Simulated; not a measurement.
LuN: a sweep of one setting

```yaml
crystal:
  lattice:
    - [0.00000, 2.38300, 2.38300]
    - [2.38300, 0.00000, 2.38300]
    - [2.38300, 2.38300, 0.00000]
  atoms:
    - { symbol: Lu, position: [0.00000, 0.00000, 0.00000] }
    - { symbol: N, position: [0.50000, 0.50000, 0.50000] }
```

Atom numbers follow the list: Lu1, N2.

The conventional cell has a = 4.766 Å, b = 4.766 Å, c = 4.766 Å, α = 90.00°, β = 90.00°, γ = 90.00°. Lu (atom 1) has 6 N at 2.38 Å as nearest neighbours. N (atom 2) has 6 Lu at 2.38 Å as nearest neighbours.

The cell is COD entry 9008670, as deposited and not checked against the literature; nothing was relaxed.

Spin–orbit coupling is left out, though it moves levels of the heavy atoms by tenths of an eV or more.

These are results of DFT, PBE, all-electron LAPW, scalar-relativistic, not measurements.

Settings: a Γ-centred 9×9×9 k mesh, Fermi–Dirac smearing of 0.03 eV, basis error target 0.25 meV/atom, no spin polarisation. One setting is then changed at a time.

```csv
basis error target (meV/atom),free energy less the base's (meV/atom),P (GPa),cutoff chosen (eV)
0.25 (base),0.0,-0.42,357
3,0.7,-0.42,270
10,?,-0.40,230
30,7.9,?,197
0.1,0.0,-0.42,392
```

(1) What belongs in the row "30", column "P (GPa)"?

(2) What belongs in the row "10", column "free energy less the base's (meV/atom)"?

Results:

(1) -0.34.

(2) 2.6.

Cost: 5 timed runs behind this (inputs of 2 atoms) took 5.2 to 17 s of wall time each (median 8.7 s), on one thread (processor not recorded). Launch command of the longest: `dft run input.yaml --threads 1 --pin off --max-ram 2048MiB --backend cpu --events-out ev --progress --plain --runs-dir out`. The program was a development build.
